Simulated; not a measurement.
# ZnCdSe2 (P-4m2): band structure with PBE0

Aim: the band structure of ZnCdSe2 with PBE0.

Program: an electronic-structure code. These are calculated values, not measurements. Logs are shortened: lines on timing, memory, paths and dates and some standing lists are left out, and cuts for length are marked.

**1. Starting point**

The structure is tetragonal, space group P-4m2 (No. 115). Conventional cell: a = 4.150 Å, b = 4.150 Å, c = 5.962 Å, α = 90.00°, β = 90.00°, γ = 90.00°. Cd (site symmetry -4m2) has 4 Se at 2.64 Å as nearest neighbours. Se (site symmetry 2mm) is surrounded by 2 Zn at 2.47 Å and 2 Cd at 2.64 Å. Zn (site symmetry -4m2) is surrounded by 4 Se at 2.47 Å.

The cell comes from a database or a generator and needn't be the stable form of this composition.

**2. Band structure, PBE0**

input

```
crystal:
  lattice:
    - [4.15045226, 0.0, 0.0]
    - [0.0, 4.15045226, 0.0]
    - [0.0, 0.0, 5.96197231]
  atoms:
    - { symbol: Cd, position: [0.0, 0.0, 0.0] }
    - { symbol: Se, position: [0.5, 0.0, 0.27392259] }
    - { symbol: Se, position: [0.0, 0.5, 0.72607741] }
    - { symbol: Zn, position: [0.5, 0.5, 0.5] }
hamiltonian:
  xc: pbe0
  pseudopotentials: { kind: paw }
kpoints:
  mp_grid: { grid: [4, 4, 4] }
  band_path:
    path:
      - [[0.0, 0.0, 0.0], [0.0, 0.5, 0.0], [0.5, 0.5, 0.0], [0.0, 0.0, 0.0], [0.0, 0.0, 0.5], [0.0, 0.5, 0.5], [0.5, 0.5, 0.5], [0.0, 0.0, 0.5]]
      - [[0.0, 0.5, 0.0], [0.0, 0.5, 0.5]]
      - [[0.5, 0.5, 0.0], [0.5, 0.5, 0.5]]
    npoints: 4
scf:
  occupations: { method: fermi_dirac, width: 0.05 }
  n_extra_bands: 10
output:
  forces: true
  stress: true
  eigenvalues: true
  fatbands: false
```

Potentials or basis: built-in PAW.

The program printed:

```text
Warning: output.stress: scf.convergence.dr2_threshold = 1e-7 eV (the SCF's general default) is looser than the 4e-10 eV advised for a printed stress (1e-10 eV for each atom of the cell: 4). What an SCF threshold leaves in a stress goes as its square root, and in the free energy as the threshold itself, and one threshold admits the most on a small cell: of the crystals measured, under no hybrid functional and no lock of the moments, on runs that ended without the residual-converged pass, on stresses that held no estimate of that error, the worst erred by over 100 MPa in a component at 1e-7 eV an atom and by under 5 at 1e-10. Set scf.convergence.dr2_threshold to 4e-10 eV or tighter. The threshold is an SCF's pass mark: one that does not reach it within its budget of iterations ends unconverged, or closes short of it on a stop that the run arms, and scf.convergence.dr2_threshold's page says what that costs each kind of run
Warning: output.stress: scf.exx.energy_threshold = 1e-6 eV is looser than the 4e-8 eV advised for a stress under a hybrid functional (1e-8 eV for each atom of the cell: 4). Every SCF of the exchange loop can meet its threshold on dr2 while the loop round them stops early: no threshold on dr2 bounds what that leaves in the stress. Set scf.exx.energy_threshold to 4e-8 eV or tighter. The threshold is the loop's pass mark: a loop that does not reach it within its budget of cycles ends unconverged, and scf.exx.energy_threshold's page has the law
scf.n_extra_bands = 10 over 32 filled bands (N_el = 64.0): the run solves 42 bands
GPUs: using 1 of 1 available (devices: 1).
Engine: dft, x86_64-unknown-linux-gnu
Pseudopotentials: kind: paw
Pseudopotential: Cd, paw, valence charge 20, recommended cutoff 420 eV (normal), Cd.paw
Pseudopotential: Se, paw, valence charge 16, recommended cutoff 420 eV (normal), Se.paw
Pseudopotential: Zn, paw, valence charge 12, recommended cutoff 420 eV (normal), Zn.paw
Functional definition: PBE0
  parameter a = 0.25
  parameter kappa = 0.804
  parameter beta = 0.06672455060314922
  exchange = (1 - a)*pbe_x(kappa = kappa, mu = beta*pi^2/3) + a*exact_x
  correlation = pbe_c(beta = beta)
device memory: the entry about to start is reckoned to put 1.1 GiB on a device that reports 72.2 GiB free (of which the cap on the GPU budget leaves the run 18.0 GiB)
GPU FFT provider: cuFFT
GPU libraries: cuBLAS 13.8.2, cuFFT 12.4.0, cuSOLVER 12.3.4
Crystal: 4 atoms, lattice volume = 102.702 Å³
Basis set: ecut = 420 eV, 1971 PW (Γ), exchange–correlation on 60×60×80 points (8 copies of the dense FFT grid, shifted against one another)
Bands: 42, of which v1, the nominal top of the filled ones, is band 32 counted from 1 (31 counted from 0)
Symmetry: 8 space group operations
Space group: P-4m2 (ITA 115), of the structure as read, at distance tolerance 4.7e-5 Å
k-points: 18 of 64 (time reversal used)
Non-local potential: Cd, projectors of the file, l = 0: 3, l = 1: 2, l = 2: 2, l = 3: 1
Non-local potential: Se, projectors of the file, l = 0: 2, l = 1: 2, l = 2: 3, l = 3: 1
Non-local potential: Zn, projectors of the file, l = 0: 2, l = 1: 2, l = 2: 3, l = 3: 1
PAW form: soft (Blöchl's): semilocal exchange-correlation on the pseudo side does not see the compensation charge
PAW frozen core: Cd, regenerated for the run's functional, and the local potential with it (the file was generated under x = pbe(κ = 0.804, μ = 0.2195149727645171), c = pbe(β = 0.06672455060314922))
PAW frozen core: Se, regenerated for the run's functional, and the local potential with it (the file was generated under x = pbe(κ = 0.804, μ = 0.2195149727645171), c = pbe(β = 0.06672455060314922))
PAW frozen core: Zn, regenerated for the run's functional, and the local potential with it (the file was generated under x = pbe(κ = 0.804, μ = 0.2195149727645171), c = pbe(β = 0.06672455060314922))
PAW one-centre angular grid: Cd, 590 points (default); XC on 64 Gauss nodes
PAW one-centre angular grid: Se, 590 points (default); XC on 64 Gauss nodes
PAW one-centre angular grid: Zn, 590 points (default); XC on 64 Gauss nodes
Initial density: superposition of atomic densities (neutral atoms: chi_scale 0, normalization atom), corrected by the library's trained network
Initial wavefunctions: pseudopotential atomic-orbital guess
GPU buffer pool allocated for 36000 grid points (all kernels)
GPU transforms: local potential and band sums: pruned to the plane-wave sphere, on 27×27×40
Functional: x = pbe(κ = 0.804, μ = 0.2195149727645171), c = pbe(β = 0.06672455060314922), warm-up for x = 0.75 pbe(κ = 0.804, μ = 0.2195149727645171) + 0.25 exact, c = pbe(β = 0.06672455060314922)
SCF iter   1: F=—  HF=-22514.224618 eV  |F-HF|=—  |Δ(HF+E_count)|=         —  Δρ=1.43e-3  dr2=2.01e-3  ethr=1.77e-3  ⟨swp⟩=9.3  Hψ=3336  notcnv=1
[... 35 lines left out ...]
SCF iter   2: F=—  HF=-22520.517211 eV  |F-HF|=—  |Δ(HF+E_count)|=   1.68e-6  Δρ=3.41e-5  dr2=1.00e-6  ethr=3.97e-9  ⟨swp⟩=4.0  Hψ=2378  notcnv=0
SCF iter   3: F=—  HF=-22520.517213 eV  |F-HF|=—  |Δ(HF+E_count)|=   1.76e-6  Δρ=2.03e-5  dr2=3.66e-7  ethr=9.61e-10  ⟨swp⟩=4.3  Hψ=1870  notcnv=0
SCF iter   4: F=—  HF=-22520.517213 eV  |F-HF|=—  |Δ(HF+E_count)|=   5.77e-8  Δρ=8.14e-6  dr2=4.21e-8  ethr=4.57e-10  ⟨swp⟩=3.0  Hψ=1409  notcnv=0
SCF iter   5: F=—  HF=-22520.517213 eV  |F-HF|=—  |Δ(HF+E_count)|=   5.50e-8  Δρ=3.59e-6  dr2=2.22e-8  ethr=4.83e-11  ⟨swp⟩=4.7  Hψ=1924  notcnv=0  defer=5
SCF iter   6: F=-22520.517213 eV  HF=-22520.517213 eV  |F-HF|=1.46e-10  |Δ(HF+E_count)|=   6.56e-9  Δρ=5.19e-7  dr2=3.67e-10  ethr=3.13e-11  ⟨swp⟩=3.3  Hψ=1510  notcnv=0  defer=1
SCF 3 converged in 6 iterations: F = -22520.517213 eV  dr2 = 3.67e-10
  Residual-converged pass: ⟨swp⟩=3.5  Hψ=1868  notcnv=0  max |occ|·‖R‖ = 6.2e-7 eV (tolerance 6.3e-7 eV)  dr2=3.62e-10  dr2_onsite=1.38e-10  max |Δocc| = 7.9e-21
hybrid outer 2: dexx = +2.476e-6 eV, tail = 8.94e-8 eV, Δε = 6.16e-3 eV (about 2.19e-4 eV left of the loop's levels), ΔF = 4.25e-3 eV/Å (tail 1.22e-3)
GPU FFT provider: cuFFT
GPU libraries: cuBLAS 13.8.2, cuFFT 12.4.0, cuSOLVER 12.3.4
GPU buffer pool allocated for 36000 grid points (all kernels)
GPU transforms: local potential and band sums: pruned to the plane-wave sphere, on 27×27×40
Exchange kernel: α = 0.2500, full range, Wigner–Seitz truncation, v(0) = 11854.0766 eV·Å³, q-mesh 4×4×4, nearest image of the exchange supercell L = 16.60 Å, pair-density grid 20×20×27, without the augmentation charges, whose exchange is taken in its separable form by FFT convolution over the k-point mesh (sized by the pseudopotential files, 30×30×40 at the most), smooth part of the exact exchange by density-matrix convolution in up to 4.28 GiB of GPU memory as planned if the GPU has room (build and FFT work areas not counted)
Frozen-core exchange: fock
SCF iter   1: F=—  HF=-22520.517213 eV  |F-HF|=—  |Δ(HF+E_count)|=         —  Δρ=2.41e-6  dr2=3.14e-9  ethr=6.98e-10  ⟨swp⟩=5.9  Hψ=1707  notcnv=0
preconditioner: auto → none  [insulator: Δε(μ)=2.428 eV  Ē_g=15.610 eV  σ=0.050 eV  W_gap=1.00  n_scr=28 (ndim 8)  ℏωp=22.0 eV  f_vac=0.167  D(μ)=0.00/eV (n_scr^D=0)]
SCF iter   2: F=-22520.517213 eV  HF=-22520.517213 eV  |F-HF|=1.13e-10  |Δ(HF+E_count)|=  5.02e-10  Δρ=7.70e-7  dr2=4.23e-10  ethr=4.46e-12  ⟨swp⟩=4.0  Hψ=2093  notcnv=0
SCF 4 converged in 2 iterations: F = -22520.517213 eV  dr2 = 4.23e-10
  Residual-converged pass: ⟨swp⟩=2.1  Hψ=1238  notcnv=0  max |occ|·‖R‖ = 6.5e-7 eV (tolerance 6.7e-7 eV)  dr2=4.23e-10  dr2_onsite=1.01e-10  max |Δocc| = 1.5e-21
hybrid outer 3: dexx = +1.101e-9 eV, tail = 1.08e-9 eV, Δε = 1.65e-4 eV (about 3.35e-5 eV left of the loop's levels), ΔF = 9.77e-5 eV/Å (tail 2.16e-4)
device memory: the entry about to start is reckoned to put 0.8 GiB on a device that reports 71.7 GiB free (of which the cap on the GPU budget leaves the run 18.0 GiB)
NSCF: frozen V_eff on 39 k-points, pencils in batches of 32, up to order 188
hybrid SCF converged: 3 outer / 14 inner (+3 warm-up), last move |dexx| = 1.10e-9 eV, tail = 1.08e-9 eV
Stability not checked: this state was not tested for a lower state beside it, because the functional holds exact exchange (a hybrid, or Hartree-Fock), whose exchange loop this test does not read (fock_operator; see scf.lower_state_search)
Free energy (F): -22520.517213 eV
Frozen-core exchange: fock
Harris-Foulkes:  -22520.517213 eV  (|F-HF|=1.13e-10)
Internal energy: -22520.517213 eV  (E = F + TS)
E sigma→0 (E₀):  -22520.517213 eV
Fermi energy:    7.356381 eV
--- Per-component energies (eV) ---
  E_band       = -1482.576024
  E_kinetic    = 872.777367
  E_local      = -10807.512350  (includes V_loc(G=0)·N_el)
  E_nonlocal   = -538.887236
  E_hartree    = 5091.382053
  E_xc         = -401.087657
  E_vxc        = -361.563581  (∫ρ·V_xc dr)
  E_exx        = -293.349203  (= α·E_x^exact, valence–valence)
  E_paw        = -9569.715833  (= ΣΔE_a)
  E_vpaw       = -243.454121  (= ΣTr[D̂ρ^β])
  E_aug_tail   = -0.001512  (compensation charges beyond the density's cutoff)
  E_ewald      = -6871.901401
  E_core_change = -2.221443  (= ΣΔE_core)
  E_smearing   = -0.000000  (= −TS)
  E_closure    = 0.000000  (closes the sum)
  Σ components = -22520.517213   (vs F -22520.517213, Δ=3.64e-12)
--- Forces (eV/Å), atoms counted from 1 ---
  atom   1  Cd     0.00000000     0.00000000     0.00000000
  atom   2  Se    -0.00000000     0.00000000    -0.09679586
  atom   3  Se    -0.00000000     0.00000000     0.09679586
  atom   4  Zn     0.00000000     0.00000000     0.00000000
  max |Σ_I F_I| component: 1.99e-17 eV/Å
--- Stress (GPa, compression-positive) ---
        0.597254       0.000000      -0.000000
        0.000000       0.597254       0.000000
       -0.000000       0.000000       0.257672
  P = ⅓ Tr σ = 0.4841 GPa (4.841 kbar)
--- Band table (eV; the first three rows and the last of 18) ---
  k-point 0: bands = ["-100.7521", "-60.4809", "-60.4809", "-60.4592", "-44.2480", "-44.2480", "-44.2453", "-44.2452", "-44.2375", "-44.2375", "-44.2319", "-44.2318", "-44.2316", "-44.2315", "-7.9328", "-7.0917", "-3.0343", "-3.0343", "-2.9118", "-2.8672", "-2.7580", "-2.0785", "-2.0785", "-1.9718", "-1.8605", "-1.8039", "1.2996", "3.9260", "3.9260", "5.9788", "6.1232", "6.1232", "8.5515", "10.8111", "11.4154", "13.7912", "13.7912", "13.8000", "17.4325", "17.9995", "18.8275", "18.8275"]
  k-point 1: bands = ["-100.7522", "-60.4809", "-60.4809", "-60.4593", "-44.2480", "-44.2480", "-44.2453", "-44.2452", "-44.2375", "-44.2375", "-44.2319", "-44.2318", "-44.2316", "-44.2316", "-7.8382", "-7.1973", "-3.0330", "-3.0330", "-2.9597", "-2.8556", "-2.7578", "-2.0883", "-2.0883", "-1.9845", "-1.8939", "-1.8609", "1.8588", "4.1604", "4.1604", "4.7858", "5.7483", "5.7483", "9.8503", "11.0522", "11.5757", "13.0862", "14.3906", "14.3906", "16.2625", "17.5881", "17.6747", "17.6747"]
  k-point 2: bands = ["-100.7522", "-60.4809", "-60.4809", "-60.4593", "-44.2480", "-44.2480", "-44.2453", "-44.2453", "-44.2375", "-44.2375", "-44.2319", "-44.2318", "-44.2316", "-44.2316", "-7.6909", "-7.3557", "-3.0315", "-3.0315", "-3.0027", "-2.8508", "-2.7576", "-2.0980", "-2.0980", "-2.0193", "-1.9397", "-1.8612", "3.1245", "3.2011", "4.5829", "4.5829", "5.1968", "5.1968", "11.1806", "11.4294", "11.8954", "12.0092", "15.1766", "15.5927", "15.5927", "16.1479", "16.1479", "16.5208"]
  k-point 17: bands = ["-100.7522", "-60.4810", "-60.4810", "-60.4592", "-44.2481", "-44.2479", "-44.2452", "-44.2452", "-44.2376", "-44.2374", "-44.2318", "-44.2318", "-44.2316", "-44.2316", "-7.1112", "-7.1112", "-2.9154", "-2.8611", "-2.7856", "-2.7059", "-2.7059", "-2.0064", "-1.9673", "-1.8923", "-1.7059", "-1.7059", "1.0134", "2.1061", "3.2618", "3.5000", "3.5696", "3.5696", "13.0042", "13.0042", "13.0483", "13.4663", "14.4758", "14.4758", "15.1830", "15.5086", "19.1829", "19.5756"]
```

Wall time 88 s (1 × NVIDIA H100 80GB HBM3 with 2 threads of AMD EPYC 7R13 (Zen 3), shared host); peak memory 2.8 GiB.

Results:

- Free energy: -22520.5172 eV
- Pressure: 0.5 GPa
- Largest force: 0.097 eV/Å
- Band gap on the k mesh: 2.43 eV, direct
- Band gap along the path: 2.43 eV, direct

Forces in eV/Å, atoms in the order of the input:
```
Cd   0.000  0.000  0.000
Se   0.000  0.000 -0.097
Se   0.000  0.000  0.097
Zn   0.000  0.000  0.000
```

Levels at the corners of the path, in eV from the valence-band top:
| point | band 30 | band 31 | band 32 | band 33 | band 34 | band 35 |
| --- | --- | --- | --- | --- | --- | --- |
| Γ | -0.14 | 0.00 | 0.00 | 2.43 | 4.69 | 5.29 |
| X | -2.29 | -1.17 | -0.67 | 5.40 | 5.98 | 7.39 |
| M | -2.15 | -2.15 | -2.03 | 4.53 | 4.53 | 4.95 |
| Γ | -0.14 | 0.00 | 0.00 | 2.43 | 4.69 | 5.29 |
| Z | -1.54 | -0.93 | -0.93 | 5.06 | 5.31 | 5.77 |
| R | -0.92 | -0.88 | -0.62 | 3.99 | 4.14 | 7.71 |
| A | -2.62 | -2.55 | -2.55 | 6.88 | 6.88 | 6.93 |
| Z | -1.54 | -0.93 | -0.93 | 5.06 | 5.31 | 5.77 |
| X | -2.29 | -1.17 | -0.67 | 5.40 | 5.98 | 7.39 |
| R | -0.92 | -0.88 | -0.62 | 3.99 | 4.14 | 7.71 |
| M | -2.15 | -2.15 | -2.03 | 4.53 | 4.53 | 4.95 |
| A | -2.62 | -2.55 | -2.55 | 6.88 | 6.88 | 6.93 |

Caveat: the PAW data sets come from PBE, with cores solved anew for the run's functional, which leaves a small shift of forces and pressure; the thresholds are loose for stress.
